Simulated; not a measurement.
Input deck for the program, then the block of the output on the nuclei.

The start is a COD entry.

```yaml
crystal:
  lattice:
    - [0.0, 5.235, 5.235]
    - [5.235, 0.0, 5.235]
    - [5.235, 5.235, 0.0]
  atoms:
    - { symbol: Ta, position: [0.125, 0.125, 0.125] }
    - { symbol: Ta, position: [0.625, 0.125, 0.125] }
    - { symbol: Ta, position: [0.125, 0.125, 0.625] }
    - { symbol: Ta, position: [0.125, 0.625, 0.125] }
    - { symbol: Sn, position: [0.625, 0.625, 0.625] }
    - { symbol: Sn, position: [0.125, 0.625, 0.625] }
    - { symbol: Sn, position: [0.625, 0.625, 0.125] }
    - { symbol: Sn, position: [0.625, 0.125, 0.625] }
    - { symbol: O, position: [0.5, 0.5, 0.5] }
    - { symbol: O, position: [0.75, 0.75, 0.75] }
    - { symbol: O, position: [0.8, 0.2, 0.2] }
    - { symbol: O, position: [0.45, 0.05, 0.45] }
    - { symbol: O, position: [0.2, 0.8, 0.8] }
    - { symbol: O, position: [0.05, 0.45, 0.05] }
    - { symbol: O, position: [0.2, 0.8, 0.2] }
    - { symbol: O, position: [0.45, 0.45, 0.05] }
    - { symbol: O, position: [0.8, 0.2, 0.8] }
    - { symbol: O, position: [0.05, 0.05, 0.45] }
    - { symbol: O, position: [0.45, 0.05, 0.05] }
    - { symbol: O, position: [0.2, 0.2, 0.8] }
    - { symbol: O, position: [0.05, 0.45, 0.45] }
    - { symbol: O, position: [0.8, 0.8, 0.2] }
kpoints:
  mp_grid: { grid: [4, 4, 4] }
scf:
  occupations: { method: fermi_dirac, width: 0.01 }
hamiltonian:
  xc: pbe
  pseudopotentials: { kind: paw }
output:
  forces: true
  stress: true
  populations: true
  efg:
    quadrupole_moments_barn: { Ta: 3.17, Sn: -0.132, O: -0.02558 }
    contact_densities: true
relax:
  f_tol: 0.02
  max_steps: 60
```

The quadrupole moment typed for Sn is that of the 23.9 keV Mössbauer state of ¹¹⁹Sn; the ground state has I = 1/2 and no quadrupole moment.

```sh
dft run input.yaml --threads 4 --pin off --max-ram 8192MiB --backend cpu --events-out ev --progress --plain --runs-dir out
```

The run relaxes the ions first, and the block belongs to the relaxed positions.

Of the output, the block on the nuclei alone is shown; the set-up, the SCF iterations, energies, forces and stress are cut. One atom of each set with nearly equal values is shown.

```
--- PAW observables at the nuclei: V_zz in 10²¹ V/m², potentials from the cell's mean, atoms counted from 1 ---
  atom   1  Ta V_zz =    +5.418411   η = 0.0000   by run symmetry: allowed   C_q = +415.3226 MHz
            electrostatic potential = -14489.080675 V   contact ρ = 8154539.889205 e/Å³
  atom   5  Sn V_zz =   -26.103938   η = 0.0000   by run symmetry: allowed   C_q = +83.3171 MHz
            electrostatic potential = -8175.737857 V   contact ρ = 1236526.597173 e/Å³
  atom   9  O  V_zz =    -0.000000   η = 0.0000   by run symmetry: forbidden   C_q = +0.0000 MHz
            electrostatic potential = -629.177904 V   contact ρ = 2161.191768 e/Å³
  atom  11  O  V_zz =    +0.284673   η = 0.3272   by run symmetry: allowed   C_q = -0.1761 MHz
            electrostatic potential = -627.713860 V   contact ρ = 2157.485993 e/Å³
```

The relaxation (4 steps) took 39 s of wall time (2.4 min of CPU time) and 1.2 GiB at its peak, on 4 threads of Arm Neoverse N1 (aarch64; 36 cores open to the job, memory cap 8.0 GiB, no GPU), a shared host with a load of 0.9 a core.

At this cell the PBE pressure is 12 GPa, so with PBE the cell would grow if it were relaxed. The entry's cell may itself be off. Without spin–orbit coupling the gradients at and beside Ta can be off by some per cent, at some sites by more. With these PAW files V_zz is typically within 2 to 3 % of all-electron values, but misses above 10 % occur on Ta.
